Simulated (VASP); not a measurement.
LuP:

```xyz
2
Lattice="0.0000 2.7619 2.7619 2.7619 0.0000 2.7619 2.7619 2.7619 0.0000" Properties=species:S:1:pos:R:3 pbc="T T T"
Lu    0.0001   -0.1930   -0.0580
P     2.8456    2.7652    2.8534
```

The cell comes from a database or a generator and needn't be the stable form of this composition.

The cell isn't the ideal one: atoms moved at random, drawn with an rms of 0.15 Å.

- Program: VASP 6.6.1
- Task: relaxation of the atoms
- Functional: RPBE
- Dispersion: D4
- Potentials or basis: VASP PAW PBE potentials, release 64 (Lu_3, P), 4f in core
- Cutoff: 520 eV
- k mesh: 8 × 8 × 8
- Occupations: gaussian, width 0.01 eV
- Spin: no spin polarisation

At the start: pressure 0.8 GPa; volume 21.07 Å³/atom.

Question: Where does the relaxation end?

Answer: Over 7 steps the energy falls by 94.6 meV/atom; space group Fm-3m (No. 225, to 0.05 Å).

The path:
| step | energy change (eV) | largest force (eV/Å) | pressure (GPa) |
| --- | --- | --- | --- |
| 1 | 0.0000 | 1.4588 | 0.80 |
| 2 | -0.0889 | 1.0664 | -0.42 |
| 3 | -0.1883 | 0.1021 | -1.89 |
| 4 | -0.1889 | 0.0582 | -1.90 |
| 5 | -0.1892 | 0.0220 | -1.90 |
| 6 | -0.1890 | 0.0563 | -1.90 |
| 7 | -0.1892 | 0.0075 | -1.90 |

Final structure:
```
CELL_PARAMETERS angstrom
0.00000 2.76186 2.76186
2.76186 0.00000 2.76186
2.76186 2.76186 0.00000
ATOMIC_POSITIONS crystal
Lu 0.95453 0.02445 0.97559
P 0.45432 0.52441 0.47548
```

Caveat: the PAW data sets were made with another functional, which shifts forces and pressure a little; pairwise dispersion overbinds metals, which lowers pressure and volume.

The RPBE+D4 relaxation behind this (2 atoms in its input) needed 9.3 min on one MPI rank of Intel Xeon Platinum 8488C (Sapphire Rapids). Command: `mpirun -np 1 vasp_std > vasp.out`. The host was shared with other jobs.
